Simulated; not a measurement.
Density of states of a MgCuAs cell (a random packing of atoms, relaxed), per eV and atom, broadened by Gaussian smearing of width 0.1 eV and averaged over bins of 0.2 eV, from 8 eV under the Fermi level at most up to where the solved bands end.

The calculation used DFT PBE, scalar-relativistic, plane waves, PAW.

Cutoff 420 eV; k points 5×6×5 on the computed 15-atom cell (Γ-centred); Gaussian smearing, width 0.10 eV; no spin polarisation.

```xyz
15
Lattice="7.3872 -0.2251 -0.4817 -0.2295 5.6346 -0.1735 -0.4563 -0.1729 6.5416" Properties=species:S:1:pos:R:3 pbc="T T T"
Mg    6.3431    0.3960    1.8876
Mg    3.1955    5.0873    5.8387
Mg    1.6875    2.2967    0.4117
Mg    5.5727    3.2785    3.9767
Mg    1.5408    5.1774    2.5126
Cu    1.1213    2.1004    2.9876
Cu    2.8895    1.9634    4.7234
Cu    0.1358    4.8879    0.0491
Cu    0.6838    0.5555    4.8293
Cu    4.9669    2.2801    0.0224
As    5.8189    0.4853    5.2123
As    1.1202    3.7884    4.8290
As    3.9090    4.5103    1.8534
As    3.7026    1.9237    2.2812
As    6.8458    3.1866    1.3399
```

```tsv
E − E_F (eV)	total	Cu 3d	As 4p	Cu 4s	Mg 3s
-6.85	0.013	0.001	0.005	0.005	0.002
-6.65	0.099	0.005	0.037	0.040	0.011
-6.45	0.167	0.010	0.066	0.066	0.016
-6.25	0.185	0.013	0.082	0.063	0.016
-6.05	0.193	0.016	0.087	0.056	0.024
-5.85	0.209	0.019	0.100	0.047	0.032
-5.65	0.350	0.038	0.176	0.067	0.051
-5.45	0.426	0.059	0.222	0.067	0.058
-5.25	0.438	0.076	0.224	0.059	0.057
-5.05	0.472	0.101	0.255	0.044	0.054
-4.85	0.446	0.116	0.236	0.033	0.045
-4.65	0.636	0.226	0.306	0.036	0.048
-4.45	0.734	0.322	0.316	0.034	0.039
-4.25	0.739	0.382	0.269	0.032	0.035
-4.05	0.959	0.623	0.251	0.029	0.036
-3.85	1.332	0.977	0.258	0.032	0.039
-3.65	1.517	1.192	0.229	0.035	0.032
-3.45	1.661	1.401	0.168	0.034	0.029
-3.25	2.409	2.147	0.149	0.041	0.032
-3.05	2.290	2.023	0.160	0.036	0.027
-2.85	1.878	1.634	0.152	0.031	0.022
-2.65	1.440	1.230	0.130	0.024	0.020
-2.45	1.553	1.269	0.184	0.031	0.025
-2.25	1.218	0.851	0.250	0.035	0.027
-2.05	0.771	0.407	0.256	0.029	0.027
-1.85	0.620	0.253	0.258	0.027	0.031
-1.65	0.561	0.189	0.264	0.028	0.029
-1.45	0.510	0.143	0.265	0.026	0.027
-1.25	0.520	0.127	0.282	0.029	0.026
-1.05	0.434	0.090	0.245	0.027	0.022
-0.85	0.493	0.085	0.288	0.033	0.026
-0.65	0.423	0.068	0.244	0.029	0.027
-0.45	0.377	0.055	0.221	0.024	0.027
-0.25	0.340	0.047	0.194	0.026	0.025
-0.05	0.334	0.042	0.175	0.029	0.030
0.15	0.337	0.037	0.166	0.034	0.033
0.35	0.370	0.039	0.164	0.043	0.041
0.55	0.240	0.022	0.100	0.028	0.032
0.75	0.162	0.013	0.058	0.022	0.026
0.95	0.196	0.014	0.062	0.026	0.038
1.15	0.299	0.017	0.084	0.040	0.062
1.35	0.324	0.016	0.087	0.043	0.069
1.55	0.288	0.012	0.074	0.041	0.065
1.75	0.340	0.012	0.112	0.039	0.068
1.95	0.314	0.009	0.092	0.039	0.061
2.15	0.363	0.010	0.073	0.050	0.085
```

The columns after the total are the largest Löwdin projections on the valence shells of the potentials, so they needn't add up, and the weight of a shell that a potential lacks goes to other orbitals. The cell has no gap on the mesh.

Cost: 2 runs of about 18 core-minutes in all (earlier runs that led there not counted), on Intel Xeon Platinum 8259CL (Skylake/Cascade Lake) (shared hosts).